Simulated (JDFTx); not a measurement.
Runs of JDFTx 1.7.0 (patched build) on SiF4. The typed cell holds 5 atoms: a = 4.656 Å, b = 4.670 Å, c = 4.642 Å, α = 109.41°, β = 110.07°, γ = 108.49°. 

| level | potentials or basis | k mesh | cutoff (eV) | check on overlapping cores | gap on the mesh (eV) | pressure (GPa) | largest force (eV/Å) |
| --- | --- | --- | --- | --- | --- | --- | --- |
| PBE | PseudoDojo-SR-PBE-0.5-standard with smoothed tails | 4 × 4 × 4 | 1143 | - | 6.74 | 1.7 | 5.70 |
| AM05 | SG15-PBE-1.2 with smoothed tails | 3 × 3 × 3 | 1361 | none | 6.86 | 3.1 | (c) |
| LDA | SG15-PBE-1.2 with smoothed tails | 3 × 3 × 3 | 1361 | none | 6.49 | 0.9 | (a) |
| PBEsol | SG15-PBE-1.2 with smoothed tails | 3 × 3 × 3 | 1361 | none | 6.76 | 2.2 | (b) |
| PBE+D3(BJ) | PseudoDojo-SR-PBE-0.5-standard with smoothed tails | 4 × 4 × 4 | 1143 | - | 6.74 | (d) | 5.70 |
| PBE+D2 | PseudoDojo-SR-PBE-0.5-standard with smoothed tails | 4 × 4 × 4 | 1143 | - | 6.74 | 0.9 | 5.72 |
| PBE | SG15-PBE-1.2 with smoothed tails | 3 × 3 × 3 | 1361 | none | 6.85 | 2.7 | 5.73 |
| PBE+D3 | PseudoDojo-SR-PBE-0.5-standard with smoothed tails | 4 × 4 × 4 | 1143 | - | 6.74 | 1.1 | 5.71 |

Alike in all rows: task single point; no spin polarisation; cell as given; smearing fermi-dirac 0.05 eV; the mesh is coarse, so values aren't converged.

Problem. Fill in the values left out.

Solution. (a) 5.80; (b) 5.79; (c) 5.81; (d) 1.0.

Caveats: some runs use coarse meshes; forces of over 1 eV/Å show positions far from the minimum, so gaps and moduli don't describe the material at rest (some runs); the cores of the potentials overlap (some runs); an odd mesh through Γ misses points on the zone boundary, where band edges often lie (some runs); the potentials were made for another functional, which shifts forces and pressure (some runs).

A gap of «none» marks a metal or a gap under the smearing width.

Wall time of the runs with 5 atoms in the input: AM05 single point, 4.7 min; PBEsol single point, 5.3 min; LDA single point, 5.6 min; PBE single point (2 runs), 5.2 to 6.1 min each; PBE+D3(BJ) single point, 6 min; PBE+D3 single point, 6 min; PBE+D2 single point, 6 min. They ran on one thread of Arm Neoverse V1 or Intel Xeon Platinum 8259CL (Skylake/Cascade Lake). Launch command: `jdftx -c 1 -i SiF4.in -o SiF4.out`. This isn't a like-for-like benchmark. The hosts were shared, so the times are rough.
